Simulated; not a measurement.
**TiRh: equation of state with LDA**

The system is TiRh.

```xyz
2
Lattice="2.9880 0.0000 0.0000 0.0000 2.9880 0.0000 0.0000 0.0000 3.3500" Properties=species:S:1:pos:R:3 pbc="T T T"
Rh    0.0000    0.0000    0.0000
Ti    1.4940    1.4940    1.6750
```

- Program: an electronic-structure code
- Task: equation of state
- Functional: LDA
- Potentials or basis: built-in PAW
- Cutoff: 420 eV
- Density cutoff: 1680 eV
- k mesh: 9 × 9 × 8
- Occupations: fermi-dirac, width 0.05 eV
- Spin: no spin polarisation

| Property | Result |
| --- | --- |
| Equilibrium volume | 14.07 Å³/atom (rough: see the caveat) |
| Bulk modulus at fixed shape and positions | 225 GPa (rough) |

Energy against volume, from the lowest point:
```csv
volume (Å³/atom),energy (meV/atom)
14.057,0.00
14.356,3.91
14.656,15.80
14.955,34.80
15.254,60.13
15.553,91.11
15.852,127.10
```

All runs of the series together: 8.9 s on 2 threads of Arm Neoverse V2, on a shared host.

Caveat: the minimum lies near or beyond the end of the volumes run; the cell was scaled at fixed shape and fractional positions, which overstates the stiffness of a crystal with free parameters, most of all of layers and chains.
